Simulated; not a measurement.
Strain response of TiCo₃

All numbers below come from DFT PBE, scalar-relativistic, plane waves, PAW. Settings: 420 eV cutoff, 14×14×14 k-mesh, Gaussian smearing of 0.10 eV, collinear spin.

The relaxed crystal:

```
CELL_PARAMETERS angstrom
3.60473 0.00000 0.00000
0.00000 3.60473 0.00000
0.00000 0.00000 3.60473
ATOMIC_POSITIONS crystal
Ti 0.00000 0.00000 0.00000
Co 0.00000 0.50000 0.50000
Co 0.50000 0.00000 0.50000
Co 0.50000 0.50000 0.00000
```

Deformation: biaxial strain in the a-b plane, with the length and tilt of c and the atoms relaxed, all within the symmetry that the strain leaves. Energies are extrapolated to zero smearing. On this cell's mesh the reference holds a stress of up to 0.14 GPa.

```tsv
strain (%)	ΔE (meV/atom)	a (Å)	b (Å)	c (Å)	moment (μB/cell)
-3.0	17.1	3.497	3.497	3.743	2.65
-2.0	7.5	3.533	3.533	3.696	2.70
-1.0	1.9	3.569	3.569	3.651	2.72
+0.0	0.0	3.605	3.605	3.605	2.73
+1.0	1.5	3.641	3.641	3.561	2.73
+2.0	5.9	3.677	3.677	3.514	2.73
+3.0	12.4	3.713	3.713	3.463	2.72
```

Q: What stiffness (1/V) d²E/dε² at zero strain does a cubic fit over all points give?

A: A cubic fit gives (1/V) d²E/dε² = 447 GPa at zero strain (twice the biaxial modulus).

Q: How does the free axis c answer a small strain?

A: Between the innermost points its strain is -1.24 times the applied one.

Cost: 7 runs of about 19 core-minutes in all, on AMD EPYC 9R45 (Zen 5) (shared hosts).